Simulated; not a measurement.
**SbPt: levels along high-symmetry lines**

```yaml
crystal:
  lattice:
    - [4.13000, 0.00000, 0.00000]
    - [-2.06500, 3.57668, 0.00000]
    - [0.00000, 0.00000, 5.47200]
  atoms:
    - { symbol: Sb, position: [0.33333, 0.66667, 0.25000] }
    - { symbol: Sb, position: [0.66667, 0.33333, 0.75000] }
    - { symbol: Pt, position: [0.00000, 0.00000, 0.00000] }
    - { symbol: Pt, position: [0.00000, 0.00000, 0.50000] }
```

Atoms are numbered in the order listed.

Conventional cell: a = 4.130 Å, b = 4.130 Å, c = 5.472 Å, α = 90.00°, β = 90.00°, γ = 120.00°. Around Sb (atom 1) lie 6 Pt at 2.75 Å. Pt (atom 3) is surrounded by 2 Pt at 2.74 Å and 6 Sb at 2.75 Å.

The cell comes from COD entry 1010041, which wasn't checked; take it as a given geometry.

Spin–orbit coupling is left out, though it moves levels of the heavy atoms by tenths of an eV or more.

All numbers below come from DFT, PBE, all-electron LAPW, scalar-relativistic.

The runs use a Γ-centred 11×11×8 k mesh, Fermi–Dirac smearing of 0.08 eV, basis error target 0.5 meV/atom, no spin polarisation.

Points in fractions of the reciprocal vectors of this cell: Γ (0, 0, 0), M (0.5, 0, 0), K (0.333, 0.333, 0), A (0, 0, 0.5), L (0.5, 0, 0.5), H (0.333, 0.333, 0.5). The path joins them by straight lines in the order Γ–M–K–Γ–A–L–H–A–L; legs that retrace an earlier one aren't tabulated. Energies are in eV from the Fermi level.

Metal or insulator at this level of theory?

No gap opens: metallic or semimetallic.

Tabulate bands 60 to 67, counted from the lowest band of the run, along the path.


```
k (1/Å)  point  band 60  band 61  band 62  band 63  band 64  band 65  band 66  band 67
   0.00      Γ    -3.65    -2.21    -2.21    -0.09    -0.09     0.74     2.35     2.42
   0.22           -3.58    -2.24    -2.21    -1.22    -0.40     0.60     1.89     2.53
   0.44           -3.41    -2.67    -2.30    -2.20    -1.24     0.02     0.89     2.48
   0.66           -3.35    -3.23    -2.36    -2.26    -2.19    -1.34    -0.12     2.05
   0.88      M    -3.25    -3.15    -2.96    -2.74    -2.37    -2.19    -0.60     1.92
   1.01           -3.23    -2.95    -2.76    -2.64    -2.37    -2.20    -0.37     1.77
   1.13           -2.99    -2.87    -2.79    -2.35    -2.22    -2.01     0.10     1.21
   1.26           -3.11    -2.82    -2.48    -2.32    -2.26    -1.32     0.30     0.49
   1.39      K    -3.29    -2.84    -2.30    -2.29    -2.29    -0.58    -0.58     0.76
   1.64           -3.32    -2.94    -2.45    -2.33    -2.24    -1.09     0.98     1.16
   1.89           -3.30    -3.15    -2.31    -2.21    -1.57    -0.13     1.80     1.86
   2.15           -3.56    -2.25    -2.21    -1.48    -0.52     0.56     1.98     2.57
   2.40      Γ    -3.65    -2.21    -2.21    -0.09    -0.09     0.74     2.35     2.42
   2.54           -3.77    -2.43    -2.43     0.22     0.22     0.27     1.74     2.80
   2.69           -4.12    -2.86    -2.86    -0.58     0.68     0.89     0.89     3.34
   2.83           -4.05    -3.31    -3.31    -1.24    -0.39     1.65     1.65     2.95
   2.97      A    -3.71    -3.71    -3.71    -1.19    -1.19     2.37     2.37     2.37
   3.19           -3.75    -3.68    -3.68    -0.86    -0.86     1.36     1.36     2.00
   3.41           -3.82    -3.56    -3.56    -1.08    -1.08     0.69     0.69     1.27
   3.63           -3.74    -3.38    -3.38    -2.38    -2.38     0.62     0.62     1.41
   3.85      L    -3.46    -3.28    -3.28    -3.14    -3.14     0.35     0.35     1.77
   3.98           -3.54    -3.29    -3.29    -3.01    -3.01    -0.18    -0.18     2.42
   4.11           -3.65    -3.38    -3.38    -2.74    -2.74    -0.93    -0.93     3.43
   4.23           -3.72    -3.48    -3.48    -2.42    -2.42    -1.51    -1.51     4.07
   4.36      H    -3.73    -3.53    -3.53    -2.20    -2.20    -1.81    -1.81     4.27
   4.61           -3.79    -3.28    -3.28    -2.41    -2.41    -1.17    -1.17     3.31
   4.87           -3.81    -3.49    -3.49    -1.16    -1.16    -0.41    -0.41     1.97
   5.12           -3.75    -3.67    -3.67    -0.77    -0.77     1.07     1.07     1.92
   5.37      A    -3.71    -3.71    -3.71    -1.19    -1.19     2.37     2.37     2.37
```

Run time: the run behind this (4 atoms in its input) took 2.8 min of wall time on one thread (processor not recorded). Command: `dft run input.yaml --threads 1 --pin off --max-ram 3072MiB --backend cpu --events-out ev --progress --plain --runs-dir out`. The program was a development build.
